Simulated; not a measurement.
# ZnPt3: what symmetry allows forces and stress to be

```yaml
crystal:
  lattice:
    - [3.84387, 0.00000, 0.00000]
    - [0.00000, 4.07745, 0.00000]
    - [0.00000, 0.00000, 3.84387]
  atoms:
    - { symbol: Zn, position: [0.00000, 0.00000, 0.00000] }
    - { symbol: Pt, position: [0.00000, 0.46367, 0.50000] }
    - { symbol: Pt, position: [0.50000, 0.00000, 0.50000] }
    - { symbol: Pt, position: [0.50000, 0.53633, 0.00000] }
```

Level of theory: DFT PBE, scalar-relativistic, plane waves, PAW.

Cutoff 420 eV; k points 10×10×10 on the computed 4-atom cell (Γ-centred); Gaussian smearing, width 0.10 eV; no spin polarisation.

This distorted cell has space group P-4m2, with 8 operations.

Q: Without a calculation: in which directions can each atom feel a force?

A: A force must be left unchanged by every operation that keeps its atom in place, so it lies in the space that those operations leave fixed. Atoms that the group maps onto each other feel forces of one size.
| atom | site symmetry | operations at the site | equivalent to atom | allowed force (Cartesian) |
| --- | --- | --- | --- | --- |
| Zn1 | -4m2 | 8 | 1 | none |
| Pt2 | 2mm. | 4 | 2 | along (0.00, 1.00, 0.00) |
| Pt3 | -4m2 | 8 | 3 | none |
| Pt4 | 2mm. | 4 | 2 | along (0.00, 1.00, 0.00) |

That leaves 1 independent force component of 12. A relaxation in this cell that keeps the symmetry moves the atoms in these directions alone.

Q: And the stress tensor?

A: It must be invariant under the point group, which leaves 2 independent components: yz, xz, xy vanish; xx = zz.

Q: Do the computed values obey this?

A: Yes. Forces (eV/Å):
```
Zn1  0.000  0.000  0.000
Pt2  0.000  1.010  0.000
Pt3  0.000  0.000  0.000
Pt4  0.000 -1.010  0.000
```

Stress (GPa, compression positive, xx yy zz yz xz xy): 5.18 0.67 5.18 0.00 0.00 0.00. The program imposes the same operations on density, forces and stress, so this confirms the analysis and is no independent test of the calculation.

Spin–orbit coupling is left out, which can shift energies with elements as heavy as these.

Time and hardware: the PBE single point behind this (4 atoms in its input) took 16 s (wall time) on one thread (processor not recorded). The command was `dft run input.yaml --threads 1 --pin off --max-ram 1331MiB --backend cpu --events-out ev --progress --plain --runs-dir out`. The program was a development build.
